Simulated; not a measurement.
## TlCrSe₂ (R3m): the volume from the results

The reference geometry is a structure from the Materials Project; nothing is relaxed.

Functional, mesh and filling: PBEsol, 10×10×10 k mesh, Fermi–Dirac smearing of 0.05 eV. PAW means the program on its default frozen-core files. Site moments are integrated in spheres about the atoms.

The input and its command:

```yaml
crystal:
  lattice:
    - [1.6602258844, 0.9585318613, 9.5372227371]
    - [-1.6602258844, 0.9585318613, 9.5372227371]
    - [0.0, -1.9170637226, 9.5372227371]
  atoms:
    - { symbol: Cr, position: [0.003901, 0.003901, 0.003901], spin: 3.0 }
    - { symbol: Tl, position: [0.837329, 0.837329, 0.837329] }
    - { symbol: Se, position: [0.617193, 0.617193, 0.617193] }
    - { symbol: Se, position: [0.723577, 0.723577, 0.723577] }
magnetization:
  spin_polarized: true
kpoints:
  mp_grid: { grid: [10, 10, 10] }
scf:
  occupations: { method: fermi_dirac, width: 0.05 }
hamiltonian:
  xc: pbesol
  pseudopotentials: { kind: paw }
output:
  forces: true
  stress: true
  eigenvalues: true
  populations: true
```

Command: `dft run input.yaml --threads 2 --pin off --max-ram 6144MiB --backend cpu --events-out ev --progress --plain --runs-dir out`

The cell is scaled evenly, and every run starts from the same moments. Some of the runs:

| V/V₀ | cell moment (μB) | largest site moment (μB) | F − F(V₀) (meV/atom) | pressure (GPa) |
| --- | --- | --- | --- | --- |
| 0.9 | 0.34 | 0.37 | 0 | 4.8 |
| 1 | 0.34 | 0.41 | 0 | -4.0 |
| 1.18 | 2.44 | 2.59 | 148 | -6.5 |

Question: Another run of the series gave cell moment (μB) = 0.34, largest site moment (μB) = 0.39, F − F(V₀) (meV/atom) = -16, pressure (GPa) = -0.2. At which V/V₀ was it made?
A. 0.8
B. 1.05
C. 0.72
D. 1.1
E. 0.85
F. 0.95

Answer: F. V/V₀ = 0.95.

Question: Another run of the series gave cell moment (μB) = 2.41, largest site moment (μB) = 2.43, F − F(V₀) (meV/atom) = 88, pressure (GPa) = -3.9. At which V/V₀ was it made?
A. 0.8
B. 0.72
C. 1.05
D. 1.1
E. 0.85
F. 0.95

Answer: D. V/V₀ = 1.1.

The whole series:

```tsv
V/V₀	cell moment (μB)	largest site moment (μB)	F − F(V₀) (meV/atom)	pressure (GPa)
0.72	0.04	0.03	516	42.3
0.8	0.33	0.32	169	20.6
0.85	0.34	0.35	56	11.5
0.9	0.34	0.37	0	4.8
0.95	0.34	0.39	-16	-0.2
1	0.34	0.41	0	-4.0
1.05	0.35	0.42	38	-6.7
1.1	2.41	2.43	88	-3.9
1.18	2.44	2.59	148	-6.5
```

The PAW files were made with PBE; the program remakes their cores once for the run's functional and then keeps them frozen. Under strong compression frozen cores are worth checking against an all-electron run. Spin–orbit coupling is left out although heavy atoms are present. The magnetic state is the one that this cell and start allow. It needn't be the compound's measured order, which may need a larger cell or be absent.

Cost: 9 timed runs behind this (inputs of 4 atoms) needed 32 s to 1.8 min of wall time each (median 39 s), on 2 threads of Intel Xeon Platinum 8488C (Sapphire Rapids). The hosts were shared, so the times are rough. The program was a development build.
